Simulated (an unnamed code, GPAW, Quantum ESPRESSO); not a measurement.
## NbW: 4 runs at one level of theory

```
W Nb
1.0
     1.61743   -2.27363    0.00000
     1.61743    2.27363    0.00000
     0.00000    0.00000    4.59849
W Nb
1 1
Direct
  0.50000 0.50000 0.50000
  0.00000 0.00000 0.00000
```

The cell comes from a database or a generator and needn't be the stable form of this composition.

Alike in all runs: task band structure; functional PBEsol; k mesh 10 × 10 × 6; occupations fermi-dirac, width 0.05 eV; no spin polarisation; no spin-orbit coupling. Pressure is positive in compression and, in plane waves, holds the error of the finite cutoff, which the unnamed code's Pulay term estimates and takes out.

| program and potentials | plane-wave cutoff (eV) | notes | pressure (GPa) |
| --- | --- | --- | --- |
| GPAW, PAW data sets generated for this functional | 600 | 13.5 valence electrons an atom on average | -7.38 |
| Quantum ESPRESSO, GBRV 1.5 PBEsol | 762 | 13.5 valence electrons an atom on average | -6.86 |
| unnamed code, PAW datasets made for the crystal | 440 | 20.5 valence electrons an atom on average | -6.73 |
| unnamed code, all-electron LAPW, scalar-relativistic | - | - | -6.73 |

The pressure spans -7.38 (GPAW, PAW data sets generated for this functional) to -6.73 GPa (unnamed code, PAW datasets made for the crystal), with all-electron results at -6.73.

The functional is the same throughout but for its coding, so the spread measures potentials, basis and numerics; runs on potential files found faulty are left out.

Wall time of the runs with 2 atoms in the input: PBEsol band structure in the unnamed code (2 runs), 1.9 to 2 min each on one thread of Intel Xeon at 2.5 GHz (Skylake/Cascade Lake). The times give a sense of scale. The hosts were shared with other jobs. The unnamed code was a development build. The version of Quantum ESPRESSO was 7.5.
